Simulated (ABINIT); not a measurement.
Crystal: NbB2.

```
Nb B
1.0
     3.08600    0.00000    0.00000
    -1.54300    2.67255    0.00000
     0.00000    0.00000    3.30600
Nb B
1 2
Direct
  0.00000 0.00000 0.00000
  0.66667 0.33333 0.50000
  0.33333 0.66667 0.50000
```

Base run:

```yaml
Program: ABINIT 10.8.3 (patched build)
Functional: PBEsol
Potentials_or_basis: PseudoDojo NC SR PBEsol v0.4.1 standard
Cutoff: 1116 eV
k_mesh: 10 × 10 × 8
Occupations: fermi-dirac, width 0.05 eV
Spin: no spin polarisation
```

Its results: band gap on the k mesh none (metal or under the smearing width); pressure 1.0 GPa.

**Question.** The run is repeated on the same cell with these changes: potentials or basis from PseudoDojo NC SR PBEsol v0.4.1 standard to JTH PAW PBE v2.0; cutoff from 1116 eV to 435 eV; k mesh from 10 × 10 × 8 to 13 × 13 × 10. What comes out?

**Answer.** Band gap on the k mesh none (metal or under the smearing width); pressure 0.1 GPa.

Caveats: the PAW data sets were made with another functional, which shifts forces and pressure a little (some runs); the atomic spheres overlap (some runs).

Wall times with 3 atoms in the input: PBEsol single point, 32 s; PBEsol band structure, 82 s. They ran on one thread of Arm Neoverse V2. Launch command: `abinit run.abi > log 2>&1`. Each time covers all that its run computed. The hosts were shared, so the times are rough.
